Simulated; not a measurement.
A 4-atom cell of KLuS2 from a published structure, relaxed with r2SCAN: 4 runs, each a calculation of independent-particle optics. It is trigonal, R-3m (No. 166); conventional cell a = 3.951 Å, c = 21.899 Å, 24.68 Å³ an atom. K has 6 S at 3.17 Å; Lu has 6 S at 2.71 Å; S has 3 Lu at 2.71 Å and 3 K at 3.17 Å. No spin polarisation; the structure comes from an open crystallographic database, the properties from the calculation.

```yaml
crystal:
  lattice:
    - [1.97571, 1.14068, 7.29952]
    - [-1.97571, 1.14068, 7.29952]
    - [0.00000, -2.28136, 7.29952]
  atoms:
    - { symbol: K, position: [0.00000, 0.00000, 0.00000] }
    - { symbol: Lu, position: [0.50000, 0.50000, 0.50000] }
    - { symbol: S, position: [0.23310, 0.23310, 0.23310] }
    - { symbol: S, position: [0.76690, 0.76690, 0.76690] }
```

On meshes this coarse, single peaks can be features of the mesh. No local fields, no excitons; the zone sum runs over the cells of the mesh, and ε∞ includes the bands left out of the spectrum. Up to four peaks are listed, those above 15 % of the tallest and inside the complete range; the four can differ from row to row. Rows marked drawn have settings drawn at random (some not listed).

```json
{"functional": "PBE", "k mesh": "6×6×6", "broadening (eV)": "0.1", "scissors (eV)": "0.00", "range (eV)": "0–15", "settings": "chosen", "direct gap on the mesh before scissors (eV)": "3.15", "ε∞ xx": "5.82", "ε∞ yy": "5.82", "ε∞ zz": "5.17", "complete up to (eV)": "15.0", "tallest peaks of mean ε₂ (eV)": "3.80 6.20 6.50 7.20"}
{"functional": "r2SCAN", "k mesh": "6×6×6", "broadening (eV)": "0.1", "scissors (eV)": "0.00", "range (eV)": "0–15", "settings": "chosen", "direct gap on the mesh before scissors (eV)": "3.58", "ε∞ xx": "5.17", "ε∞ yy": "5.17", "ε∞ zz": "4.69", "complete up to (eV)": "15.0", "tallest peaks of mean ε₂ (eV)": "4.20 6.75 6.95 7.75"}
{"functional": "PBE", "k mesh": "6×6×6", "broadening (eV)": "0.1", "scissors (eV)": "1.10 (to HSE06)", "range (eV)": "0–15", "settings": "chosen", "direct gap on the mesh before scissors (eV)": "3.15", "ε∞ xx": "5.05", "ε∞ yy": "5.05", "ε∞ zz": "4.57", "complete up to (eV)": "15.0", "tallest peaks of mean ε₂ (eV)": "4.90 7.30 7.60 8.30"}
{"functional": "LDA", "k mesh": "4×4×4", "broadening (eV)": "0.03", "scissors (eV)": "0.60", "range (eV)": "0–6", "settings": "drawn", "direct gap on the mesh before scissors (eV)": "2.93", "ε∞ xx": "5.72", "ε∞ yy": "5.72", "ε∞ zz": "5.10", "complete up to (eV)": "6.0", "tallest peaks of mean ε₂ (eV)": "4.20"}
```

The fundamental gap is indirect (2.31 eV with PBE on 6×6×6); the table holds the direct one.

The runs are scalar-relativistic, without spin-orbit coupling.

Time and hardware: 4 timed runs behind this (inputs of 4 atoms) took 13 to 56 s of wall time each, on 4 threads of Arm Neoverse V1. Launch command: `dft run input.yaml --threads 4 --pin off --max-ram 3686MiB --backend cpu --events-out ev --progress --plain --runs-dir out`. The hosts were shared, so the times are rough. The program was a development build.
